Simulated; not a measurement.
# LaScSi: one input, then a changed one

The cell is the one relaxed in the Materials Project (mp-1024951), not relaxed further here; entries there can be hypothetical.

First run: DFT, r2SCAN, all-electron LAPW, scalar-relativistic.

Command: `dft run input.yaml --threads 2 --pin off --max-ram 6144MiB --backend cpu --events-out ev --progress --plain --runs-dir out` The run took about 63 s on 2 threads of a shared machine.

```yaml
crystal:
  lattice:
    - [-2.1765823194, 2.1765823194, 8.142662212]
    - [2.1765823194, -2.1765823194, 8.142662212]
    - [2.1765823194, 2.1765823194, -8.142662212]
  atoms:
    - { symbol: La, position: [0.32311232, 0.32311232, 0.0] }
    - { symbol: La, position: [0.67688768, 0.67688768, 0.0] }
    - { symbol: Sc, position: [0.5, 0.0, 0.5] }
    - { symbol: Sc, position: [0.0, 0.5, 0.5] }
    - { symbol: Si, position: [0.11808904, 0.11808904, 0.0] }
    - { symbol: Si, position: [0.88191096, 0.88191096, 0.0] }
kpoints:
  mp_grid: { grid: [11, 11, 11] }
  band_path:
    path:
      - [0.0, 0.0, 0.0]
      - [0.0, 0.0, 0.5]
      - [0.25, 0.25, 0.25]
      - [0.0, 0.5, 0.0]
      - [0.0, 0.0, 0.0]
      - [0.5, 0.5, -0.5]
      - [0.267863122, 0.732136878, -0.267863122]
      - [-0.267863122, 0.267863122, 0.267863122]
      - [0.0, 0.0, 0.0]
    npoints: 14
scf:
  occupations: { method: fermi_dirac, width: 0.05 }
hamiltonian:
  xc: r2scan
  pseudopotentials: { kind: all_electron, lapw: { basis_error: 0.001 } }
output:
  forces: true
  stress: true
  eigenvalues: true
  populations: true
  dos: { projected: true, de: 0.2, e_range: [-14, 8] }
```

Result: converged; pressure -0.60 GPa; largest force 0.106 eV/Å; no gap on the k mesh; 12 SCF iterations.

Spin–orbit coupling is left out, though it moves levels of the heavy atoms by tenths of an eV or more.

The input is then changed:

```diff
@@ -27,6 +27,7 @@
 scf:
   occupations: { method: fermi_dirac, width: 0.05 }
+  mixing: { algorithm: anderson, beta: 0.05 }
 hamiltonian:
-  xc: r2scan
+  xc: pbe
   pseudopotentials: { kind: all_electron, lapw: { basis_error: 0.001 } }
 output:
@@ -35,4 +36,4 @@
   eigenvalues: true
   populations: true
-  dos: { projected: true, de: 0.2, e_range: [-14, 8] }
+accuracy: medium
```

**Question.** Predict the outcome of the changed run.

**Answer.** It converged; pressure -1.02 GPa; largest force 0.085 eV/Å; no gap on the k mesh; 26 SCF iterations.
